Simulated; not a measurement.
## Where the states of GeP lie

```cif
data_structure
_symmetry_space_group_name_H-M 'P 1'
_symmetry_Int_Tables_number 1
_cell_length_a 3.7506
_cell_length_b 3.7506
_cell_length_c 3.7506
_cell_angle_alpha 123.612
_cell_angle_beta 123.612
_cell_angle_gamma 83.850
_cell_volume 35.05
loop_
_atom_site_label
_atom_site_type_symbol
_atom_site_fract_x
_atom_site_fract_y
_atom_site_fract_z
_atom_site_occupancy
Ge1 Ge 0.00000 0.00000 0.00000 1
P1 P 0.42700 0.42700 0.00000 1
```

The runs use the primitive cell with vectors (-1.772, 1.772, 2.791), (1.772, -1.772, 2.791), (1.772, 1.772, -2.791) Å, to which the k mesh refers.

The cell is COD entry 1528443, as deposited and not checked against the literature; nothing was relaxed.

The calculation used an electronic-structure code, DFT, PBE, all-electron LAPW, scalar-relativistic.

Settings: a Γ-centred 14×14×16 k mesh, Fermi–Dirac smearing of 0.03 eV, basis error target 1 meV/atom, no spin polarisation; this mesh doesn't keep the crystal's whole symmetry, which leaves small spurious terms.

States per eV and cell, averaged over 0.6 eV, from -10.0 to 2.4 eV, with energies (bin centres) from the Fermi level; empty bins are left out. 

```csv
E (eV),total
-9.8,0.02
-9.2,0.45
-8.6,0.73
-8.0,0.68
-7.4,0.48
-6.8,0.37
-6.2,0.39
-5.6,0.65
-5.0,0.71
-4.4,0.83
-3.8,0.98
-3.2,1.08
-2.6,1.10
-2.0,1.03
-1.4,1.01
-0.8,0.77
-0.2,0.43
0.4,0.49
1.0,0.78
1.6,0.53
2.2,0.73
```

Run time: the run behind this (2 atoms in its input) took 4.4 min of wall time on one thread (processor not recorded). The program was a development build.
